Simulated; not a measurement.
Runs of the program on LaCo2P2. It takes space group I4/mmm (No. 139, tetragonal). Conventional cell: a = 3.800 Å, b = 3.800 Å, c = 11.014 Å, α = 90.00°, β = 90.00°, γ = 90.00°. La (site symmetry 4/mmm) has 8 P at 3.15 Å and 8 Co at 3.35 Å as nearest neighbours. Around Co (site symmetry -4m2) lie 4 P at 2.20 Å. Around P (site symmetry 4mm) lie 4 Co at 2.20 Å. The cell is a database's computed one.

```csv
spin,k mesh,gap on the mesh (eV),pressure (GPa),moment (μB),largest force (eV/Å)
off,10 × 10 × 10,none,-4.1,-,0.32
"collinear, ferrimagnetic start",10 × 10 × 10,none,-3.7,1.05,0.29
"collinear, antiferromagnetic start",10 × 10 × 10,none,-3.7,1.05,0.29
"collinear, ferromagnetic start",10 × 10 × 10,none,-3.7,1.05,0.29
"non-collinear, random start",7 × 7 × 7,none,-3.7,0.94,(a)
"collinear, random start",10 × 10 × 10,none,-3.7,1.05,0.29
```

Alike in all rows: task single point; level PBEsol; potentials or basis built-in PAW; cell as given; cutoff (eV) 420; smearing fermi-dirac 0.05 eV.

Fill in the values left out.

(a) 0.31.

Caveats: the PAW data sets come from PBE, with cores solved anew for the run's functional, which leaves a small shift of forces and pressure; the starting moments weren't kept (some runs).

A k mesh can miss the band edges, and the runs leave out spin-orbit coupling on La.

A gap of «none» marks a metal or a gap under the smearing width.

Time and hardware: 6 timed runs behind this (PBEsol single point; inputs of 5 atoms) took 18 s to 2.7 min of wall time each (median 85 s), on one thread of Intel Xeon at 2.3 GHz. Launch command: `dft run input.yaml --threads 1 --pin off --max-ram 3584MiB --backend cpu --events-out ev --progress --plain --runs-dir out`. The hosts were shared, and the program was a development build.
